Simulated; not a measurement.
## Polymorphs of Pb2Au

These are results of DFT PBE, scalar-relativistic, plane waves, PAW, not measurements. Settings: cutoff 420 eV, Γ-centred meshes no coarser than 0.19 Å⁻¹ for metals and 0.3 Å⁻¹ for insulators (2π included), Gaussian smearing.

These are static lattice energies at zero pressure. Larger cells and other orderings weren't all tried, so the list isn't exhaustive. The k mesh leaves about 4 meV/atom of noise in metals. Spin–orbit coupling is left out. No run is spin-polarised.

```csv
#,started from,space group,atoms,V (Å³/atom),ΔE (meV/atom),gap on mesh (eV)
1,database cell,I4/mcm (No. 140),6,27.0,0,0.00
2,"CaC2 type, changed",I4/mmm (No. 139),3,27.1,47,0.00
3,"AlB2 type, changed",P6/mmm (No. 191),3,27.4,305,0.00
4,cubic Laves (C15) type,Fd-3m (No. 227),6,30.1,530,0.00
```

The lowest structure: Space group I4/mcm (No. 140), tetragonal, a = 7.485 Å, c = 5.780 Å. Pb has 4 Au at 3.16 Å, 3 Pb at 3.37–3.47 Å, 4 Pb at 3.75 Å and 4 Pb at 3.98 Å; Au has 2 Au at 2.89 Å and 8 Pb at 3.16 Å. Its energy against the elements is -0.08 eV/atom. Formation energies are uncorrected and refer to the lowest elemental structures computed at the same level.

```
Pb Au
1.0
    -3.74228    3.74228    2.89012
     3.74228   -3.74228    2.89012
     3.74228    3.74228   -2.89012
Pb Au
4 2
Direct
  0.15917 0.65917 0.81834
  0.65917 0.84083 0.50000
  0.34083 0.15917 0.50000
  0.84083 0.34083 0.18166
  0.75000 0.75000 0.00000
  0.25000 0.25000 0.00000
```

The second: Space group I4/mmm (No. 139), tetragonal, a = 3.506 Å, c = 13.210 Å. Pb has 4 Au at 3.11 Å, 4 Pb at 3.51 Å and 5 Pb at 3.76–3.78 Å; Au has 8 Pb at 3.11 Å and 4 Au at 3.51 Å.

Run times: 8 of the runs behind this took 3.5 s to 6.3 min of wall time each (median 40 s), on one thread of various Arm Neoverse and Intel Xeon processors (where recorded). Launch command of the longest: `dft run input.yaml --threads 1 --pin off --max-ram 2560MiB --backend cpu --events-out ev --progress --plain --runs-dir out`. Some hosts were shared, and the program was a development build.
